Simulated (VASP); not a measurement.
The system is NbRu3.

```xyz
4
Lattice="3.8851 0.0000 0.0000 0.0000 3.8851 0.0000 0.0000 0.0000 3.8851" Properties=species:S:1:pos:R:3 pbc="T T T"
Ru    1.9426    0.0000    1.9426
Ru    1.9426    1.9426    0.0000
Ru    0.0000    1.9426    1.9426
Nb    0.0000    0.0000    0.0000
```

The cell comes from a database or a generator and needn't be the stable form of this composition.

| Item | Value |
| --- | --- |
| Program | VASP 6.6.1 |
| Task | relaxation of cell and atoms |
| Functional | r2SCAN |
| Potentials or basis | VASP PAW PBE potentials, release 64 (Ru_pv, Nb_sv) |
| Cutoff | 600 eV |
| k mesh | 5 × 5 × 5 |
| Occupations | fermi-dirac, width 0.05 eV |
| Spin | no spin polarisation |
| Hubbard terms | Nb d U = 8 eV, Ru d U = 8 eV |

At the start: pressure 5.0 GPa; volume 14.66 Å³/atom.

Question: How do energy, volume and symmetry change on relaxing?

Answer: Over 3 steps the energy falls by 4.5 meV/atom and the volume is 14.96 Å³/atom (+2.0 %); space group Pm-3m (No. 221, to 0.05 Å).

Step by step:
| step | energy change (eV) | largest force (eV/Å) | pressure (GPa) | volume (Å³) |
| --- | --- | --- | --- | --- |
| 1 | 0.0000 | 0.0000 | 5.05 | 58.64 |
| 2 | 0.0756 | 0.0000 | -10.07 | 62.65 |
| 3 | -0.0181 | 0.0000 | -0.06 | 59.83 |

Final structure:
```
Ru Nb
1.0
     3.91115    0.00000    0.00000
     0.00000    3.91115    0.00000
     0.00000    0.00000    3.91115
Ru Nb
3 1
Cartesian
  1.9556 0.0000 1.9556
  1.9556 1.9556 0.0000
  0.0000 1.9556 1.9556
  0.0000 0.0000 0.0000
```

Caveat: the PAW data sets were made with another functional, which shifts forces and pressure a little; U without spin polarisation on a metal has little footing; the U is typed as a test and isn't derived for this compound.

The r2SCAN+U cell relaxation behind this (4 atoms in its input) took 3.9 min of wall time on one MPI rank of Intel Xeon Platinum 8488C (Sapphire Rapids). Launch command: `mpirun -np 1 vasp_std > vasp.out`. The host was shared with other jobs.
